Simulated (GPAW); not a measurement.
Crystal: CrTe.

```
Te Cr
1.0
     0.00000    2.86047    2.86047
     2.86047    0.00000    2.86047
     2.86047    2.86047    0.00000
Te Cr
1 1
Direct
  0.50000 0.50000 0.50000
  0.00000 0.00000 0.00000
```

The cell comes from a database or a generator and needn't be the stable form of this composition.

Base run:

```yaml
Program: GPAW 26.7.0
Functional: LDA
Potentials_or_basis: the program's PAW data sets (release 1.2.1) made for this functional
Cutoff: 600 eV
Basis: pw
k_mesh: 8 × 8 × 8
Occupations: gaussian, width 0.02 eV
Spin: collinear spin, ferromagnetic start
Starting_moments: "[0.0, 3.0] μB"
```

Its results: band gap on the k mesh none (metal or under the smearing width); pressure -6.5 GPa; net moment 3.96 μB per cell; site moments Te -0.07; Cr +3.43 μB.

Q: The run is repeated on the same cell with these changes: functional from LDA to RPBE. What comes out?

A: Band gap on the k mesh none (metal or under the smearing width); pressure 2.1 GPa; net moment 4.00 μB per cell; site moments Te -0.11; Cr +3.51 μB.

RPBE binds less tightly than LDA, so the same cell stands under more pressure.

Caveats: a cell with one magnetic atom can't hold antiferromagnetic order, which such compounds often take.

Wall time of the runs with 2 atoms in the input: RPBE single point, 26 s; LDA single point, 26 s. They ran on one thread of Intel Xeon Platinum 8488C (Sapphire Rapids). Each time covers all that its run computed. The hosts were shared, so the times are rough.
